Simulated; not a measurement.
Level of theory: DFT PBE, scalar-relativistic, plane waves, PAW. Settings: cutoff 420 eV, Γ-centred meshes spaced at most about 0.3 Å⁻¹, and about 0.25 Å⁻¹ or finer for metals (2π included), Gaussian smearing. No spin polarisation in the final relaxations.

These are static total energies at zero pressure.

Two relaxed structures of BiTe3:

A.

```cif
data_structure
_symmetry_space_group_name_H-M 'R3m:H'
_symmetry_Int_Tables_number 160
_cell_length_a 4.3141
_cell_length_b 4.3141
_cell_length_c 24.8903
_cell_angle_alpha 90.000
_cell_angle_beta 90.000
_cell_angle_gamma 120.000
_cell_volume 401.18
loop_
_atom_site_label
_atom_site_type_symbol
_atom_site_symmetry_multiplicity
_atom_site_Wyckoff_symbol
_atom_site_fract_x
_atom_site_fract_y
_atom_site_fract_z
_atom_site_occupancy
Bi1 Bi 3 a 0.33333 0.66667 0.27391 1
Te1 Te 3 a 0.66667 0.33333 0.10995 1
Te2 Te 3 a 0.00000 0.00000 0.02243 1
Te3 Te 3 a 0.00000 0.00000 0.19522 1
```

B.

```cif
data_structure
_symmetry_space_group_name_H-M 'P-6m2'
_symmetry_Int_Tables_number 187
_cell_length_a 5.2486
_cell_length_b 5.2486
_cell_length_c 8.9457
_cell_angle_alpha 90.000
_cell_angle_beta 90.000
_cell_angle_gamma 120.000
_cell_volume 213.42
loop_
_atom_site_label
_atom_site_type_symbol
_atom_site_symmetry_multiplicity
_atom_site_Wyckoff_symbol
_atom_site_fract_x
_atom_site_fract_y
_atom_site_fract_z
_atom_site_occupancy
Bi1 Bi 1 e 0.66667 0.33333 0.00000 1
Te1 Te 1 a 0.00000 0.00000 0.00000 1
Te2 Te 2 i 0.66667 0.33333 0.65138 1
```

Problem. Which form is favoured at zero pressure, and by what margin per atom?

Solution. A is lower, by 0.35 eV/atom. A has space group R3m (No. 160), 33.4 Å³/atom and no gap on its mesh; B has space group P-6m2 (No. 187), 53.4 Å³/atom and no gap. Counting Te atoms around Bi (those within 1.25 times the shortest such distance or 1.15 times the sum of covalent radii), A has Bi 6 and B has Bi 5. B holds Te–Te pairs (shortest 2.71 Å); in A the shortest Te–Te distance is 3.27 Å, near bonding range too. The denser one is the lower, and pressure would at first widen the difference. Even the lower one lies +0.05 eV/atom against the reference forms of the elements (uncorrected), so neither is stable at this level. In A, Bi is surrounded by 6 Te at 3.17–3.22 Å; around Te on its first site lie 6 Te at 3.27–3.31 Å; Te on its second site is surrounded by 3 Bi at 3.22 Å and 3 Te at 3.31 Å; 1 more site not described. In B, Bi is surrounded by 5 Te at 3.03–3.12 Å; Te on a site of symmetry -6m2 has 3 Bi at 3.03 Å; around Te on a site of symmetry 3m lie 1 Te at 2.71 Å and 1 Bi at 3.12 Å. Origin: A is a Materials Project cell, relaxed; B was invented.

Spin–orbit coupling, which can matter for Bi and Te, is left out. In R3m, P-6m2 an odd number of electrons in the primitive cell allows no gap without spin; a larger cell or a magnetic state could open one. A magnetic state wasn't ruled out in cells without spin, among them R3m, P-6m2. Cells relaxed within their symmetry can be saddle points.

Of two of the runs behind this (PBE cell relaxation; inputs of 4 atoms), the shorter took 2.2 min of wall time and the longer 3.6 min, on one thread of Intel Xeon Platinum 8488C (Sapphire Rapids). Launch command: `dft run input.yaml --threads 1 --pin off --max-ram 2560MiB --backend cpu --events-out ev --progress --plain --runs-dir out`. The hosts were shared, and the program was a development build.
